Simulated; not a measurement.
Debugging a single point from a YAML input of LaTl₃, space group Pm-3m (the Python package of the program (0.2.0)).

`input.yaml`
```yaml
crystal:
  lattice:
    - [2.8794, 0.0, 0.0]
    - [0.0, 2.8794, 0.0]
    - [0.0, 0.0, 2.8794]
  atoms:
    - { symbol: La, position: [0.0, 0.0, 0.0] }
    - { symbol: Tl, position: [0.0, 0.5, 0.5] }
    - { symbol: Tl, position: [0.5, 0.0, 0.5] }
    - { symbol: Tl, position: [0.5, 0.5, 0.0] }
kpoints:
  mp_grid: { grid: [8, 8, 8] }
hamiltonian:
  xc: pbesol
scf:
  occupations: { method: cold, width: 0.1 }
  max_iter: 95
basis:
  ecutwfc: 420
output:
  forces: true
  stress: true
```

Script `latl3.py`:
```python
# -*- coding: utf-8 -*-
"""Run a YAML input for LaTl3 from Python."""

import dft as az
import yaml


def main():
    with open("input.yaml") as handle:
        tree = yaml.safe_load(handle)
    print("sections:", list(tree))
    result = az.Session.from_dict(tree).plan().execute()
    rep = result.report

    energy = rep["free_energy_ev"]
    print("LaTl3: {:.6f} eV = {:.6f} Ry = {:.6f} Ha".format(energy, energy / 13.605693, energy / 27.211386))
    print("Fermi level {:.4f} eV, {} k-points, {} symmetry operations".format(rep["fermi_energy_ev"], rep["n_kpoints"], rep["n_symmetry_ops"]))


if __name__ == "__main__":
    main()
```

`python latl3.py` gives:
```text
sections: ['crystal', 'kpoints', 'hamiltonian', 'scf', 'basis', 'output']
LaTl3: -39837.552274 eV = -2928.006113 Ry = -1464.003056 Ha
Fermi level 66.1137 eV, 35 k-points, 48 symmetry operations
```

The script ran to its end, but the result can't be trusted. Why?

The fault: the cell is far too small. The change:

```diff
--- before
+++ after
@@ -4,2 +4,4 @@
 import dft as az
+import numpy as np
+import pandas as pd
 import yaml
@@ -18,2 +20,17 @@
 
+    # forces in eV per angstrom
+    table = pd.DataFrame(rep["forces_ev_ang"], columns=["fx", "fy", "fz"])
+    table.insert(0, "atom", [site["symbol"] for site in rep["lattice"]["sites"]])
+    print(table.round(4).to_string())
+
+    # the stress is positive in compression
+    sigma = rep["stress_gpa"]
+    voigt = [sigma[0][0], sigma[1][1], sigma[2][2], sigma[1][2], sigma[0][2], sigma[0][1]]
+    print("stress xx yy zz yz xz xy (GPa, compression positive):", " ".join(f"{s:.3f}" for s in voigt))
+    print("P =", round(10 * float(np.mean(voigt[:3])), 2), "kbar")
+
+    used = rep["setup"]
+    print("cutoffs (eV):", used["ecut_ev"], used["ecutrho_ev"], " FFT grid:", used["fft_dense"])
+    print("cell volume {:.3f} A^3, {} symmetry operations".format(used["cell_volume_ang3"], used["n_sym_ops"]))
+
 
--- input.yaml
+++ input.yaml
@@ -3,3 +3,3 @@
-    - [2.8794, 0.0, 0.0]
-    - [0.0, 2.8794, 0.0]
-    - [0.0, 0.0, 2.8794]
+    - [4.799, 0.0, 0.0]
+    - [0.0, 4.799, 0.0]
+    - [0.0, 0.0, 4.799]
@@ -12 +12 @@
-  mp_grid: { grid: [8, 8, 8] }
+  mp_grid: { grid: [5, 5, 5] }
@@ -17 +16,0 @@
-  max_iter: 95
```

The mended script runs so:

```console
$ python latl3.py
sections: ['crystal', 'kpoints', 'hamiltonian', 'scf', 'basis', 'output']
LaTl3: -40049.954183 eV = -2943.617365 Ry = -1471.808683 Ha
Fermi level 11.6909 eV, 10 k-points, 48 symmetry operations
  atom   fx   fy   fz
0   La -0.0  0.0  0.0
1   Tl  0.0  0.0  0.0
2   Tl  0.0 -0.0  0.0
3   Tl  0.0 -0.0 -0.0
stress xx yy zz yz xz xy (GPa, compression positive): -0.025 -0.025 -0.025 0.000 0.000 0.000
P = -0.25 kbar
cutoffs (eV): 420.0 1680.0  FFT grid: [36, 36, 36]
cell volume 110.523 A^3, 48 symmetry operations
```

Reading the output:
- Total energies depend on the potentials; only differences at equal settings carry meaning. A total without «per atom» is that of the cell as typed.
- The mesh is modest for a metal, so energies can be off by several to tens of meV an atom and pressures by half a GPa or more; differences at equal mesh fare better.
- An absolute Fermi energy rests on an arbitrary zero of the periodic potential and has no direct meaning.
- Spin-orbit coupling, which matters for elements this heavy, is left out.
- The starting cell is as deposited in a crystallographic database; the results hold for this polymorph, which needn't be the stable one.
- The whole script took 3.1 s on 1 thread of Arm Neoverse V1, on a shared host, peak memory 0.47 GiB.
